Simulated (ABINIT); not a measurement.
Runs of ABINIT 10.8.3 (patched build) on Si. The structure is cubic, space group Fd-3m (No. 227). Conventional cell: a = 5.444 Å, b = 5.444 Å, c = 5.444 Å, α = 90.00°, β = 90.00°, γ = 90.00°. Si (site symmetry -43m) is surrounded by 4 Si at 2.36 Å. 

```tsv
task	level	potentials or basis	k mesh	cutoff (eV)	smearing	fine-grid cutoff	most SCF steps	gap on the mesh (eV)	pressure (GPa)	V0 of scaled cells (Å³/atom)	B0 (GPa)
single point	PBE	PseudoDojo NC SR PBE v0.4.1 standard	6 × 6 × 6	381	fixed	-	-	(a)	1.3	-	-
equation of state	r2SCAN	unnamed-code NC r2SCAN	8 × 8 × 8	599	fermi-dirac 0.05 eV	-	-	-	-	20.17	97
equation of state	r2SCAN	unnamed-code PAW PBE default generated set, frozen core	8 × 8 × 8	490	fermi-dirac 0.05 eV	979.61 eV	-	-	-	20.13	97
equation of state	r2SCAN	JTH PAW PBE v2.0	8 × 8 × 8	490	fermi-dirac 0.05 eV	979.61 eV	-	-	-	20.15	94
single point	HSE06	PseudoDojo NC SR PBE v0.4.1 standard	6 × 6 × 6	381	fixed	-	60	(b)	(c)	-	-
```

Alike in all rows: no spin polarisation; cell as given.

Estimate the missing entries.

(a) 0.72; (b) 1.33; (c) 0.1.

Caveats: pressures at fixed basis lie under the slope of the energies (some runs); the PAW data sets were made with another functional, which shifts forces and pressure a little (some runs); the atomic spheres overlap (some runs); Libxc's HSE differs a little from that of other programs (some runs); the potentials were made for another functional, which shifts forces and pressure (some runs).

A k mesh can miss the band edges.

Wall-clock times with 2 atoms in the input: PBE single point, 1.2 s on 8 MPI ranks; r2SCAN equation of state (3 runs), 2.5 to 3.9 min each on 4 MPI ranks; HSE06 single point, 2.9 min on 8 MPI ranks. They ran on Arm Neoverse V1. Launch command of the longest: `mpirun --bind-to none -np 4 abinit run.abi > log 2>&1`. This isn't a like-for-like benchmark. The hosts were shared, so the times are rough.
